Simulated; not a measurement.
# Ca2Bi: further runs on the relaxed cell

An exercise on one series of results from a longer session: the logs are not shown, and one member is left open.

Method: DFT PBEsol, scalar-relativistic, plane waves, PAW.

1 further run of the same task is left out (set aside as unsound or not needed). Runs told in other sessions of the task aren't counted.

## The structure to begin with

It takes space group I4/mmm (No. 139, tetragonal). Conventional cell: a = 4.783 Å, b = 4.783 Å, c = 16.821 Å, α = 90.00°, β = 90.00°, γ = 90.00°. Ca (site symmetry mmm) is surrounded by 4 Bi at 3.31 Å and 8 Ca at 3.38 to 3.78 Å. Around Ca (site symmetry 4mm) lie 5 Bi at 3.19 to 3.44 Å. Bi (site symmetry 4mm) has 9 Ca at 3.19 to 3.44 Å in its first shell of neighbours.

Coordinates:

```cif
data_structure
_symmetry_space_group_name_H-M 'I4/mmm'
_symmetry_Int_Tables_number 139
_cell_length_a 4.7830
_cell_length_b 4.7830
_cell_length_c 16.8212
_cell_angle_alpha 90.000
_cell_angle_beta 90.000
_cell_angle_gamma 90.000
_cell_volume 384.82
loop_
_atom_site_label
_atom_site_type_symbol
_atom_site_symmetry_multiplicity
_atom_site_Wyckoff_symbol
_atom_site_fract_x
_atom_site_fract_y
_atom_site_fract_z
_atom_site_occupancy
Ca1 Ca 4 c 0.00000 0.50000 0.00000 1
Ca2 Ca 4 e 0.00000 0.00000 0.32582 1
Bi1 Bi 4 e 0.00000 0.00000 0.13637 1
```

It is the result of an earlier relaxation at this level (volume 32.07 Å³/atom; gap on the mesh: none (metal)).

The first run:

The input, input.yaml:

```yaml
crystal:
  lattice:
    - [-2.3673348295, 2.3673348295, 8.3256164135]
    - [2.3673348295, -2.3673348295, 8.3256164135]
    - [2.3673348295, 2.3673348295, -8.3256164135]
  atoms:
    - { symbol: Ca, position: [0.5, 0.0, 0.5] }
    - { symbol: Ca, position: [0.0, 0.5, 0.5] }
    - { symbol: Ca, position: [0.325816599, 0.325816599, 0.0] }
    - { symbol: Ca, position: [0.674183401, 0.674183401, 0.0] }
    - { symbol: Bi, position: [0.1363658761, 0.1363658761, 0.0] }
    - { symbol: Bi, position: [0.8636341239, 0.8636341239, 0.0] }
basis:
  ecutwfc: 420
kpoints:
  mp_grid: { grid: [10, 10, 10] }
hamiltonian:
  xc: pbesol
scf:
  occupations: { method: gaussian, width: 0.1 }
output:
  forces: true
  stress: true
  eigenvalues: true
relax:
  adjacent_minimum: "off"
  f_tol: 0.01
  max_steps: 30
  cell: { stress_tol: 0.1, fix: [volume] }
```

Launch:

```bash
$ dft run input.yaml --threads 1 --pin off --max-ram 2560MiB --backend cpu --events-out ev --progress --plain --runs-dir out
```

Among the steps run: The cell scaled to 0.97 of its volume; Point at V/V0 = 1.03; Point at V/V0 = 0.94; Volume × 1.06; The cell scaled to 0.91 of its volume; The cell scaled to 1.10 of its volume; The cell scaled to 0.88 of its volume.

One table of the session follows, with a row left open; its other results are not shown here.

It belongs to the step «Energy against volume». 

| volume (Å³/atom) | energy above the lowest point (meV/atom) | pressure (GPa) |
| --- | --- | --- |
| 28.220 | 59.2 | 5.43 |
| 29.182 | 31.7 | 3.76 |
| 30.144 | 13.5 | 2.32 |
| 31.106 | 3.2 | 1.08 |
| 32.068 | 0.0 | 0.00 |
| 33.030 | 2.8 | -0.93 |
| 33.992 | ? | ? |
| 35.275 | 28.4 | -2.64 |

Estimate the missing values for volume (Å³/atom) = 33.992.

Worked estimate for «energy above the lowest point (meV/atom)». A straight line through the neighbours (33.030, 2.8) and (35.275, 28.4) gives 2.8 + (28.4 − 2.8) × (33.992 − 33.030) / (35.275 − 33.030) = 13.8; a parabola fitted to 3 rows on both sides gives 10.5.

**Answer.** energy above the lowest point (meV/atom): 10.8; pressure (GPa): -1.74. In «energy above the lowest point (meV/atom)» the line misses by +3.0 and the parabola by -0.3.

Wall-clock times with 6 atoms in the input, where recorded: PBEsol cell relaxation, 2.1 min on one thread of Intel Xeon 6975P-C (Granite Rapids); PBEsol fixed-volume relaxation (7 runs), 3 to 4 min each on one thread of Arm Neoverse V1. This isn't a like-for-like benchmark. The hosts were shared, so the times are rough. The program was a development build.
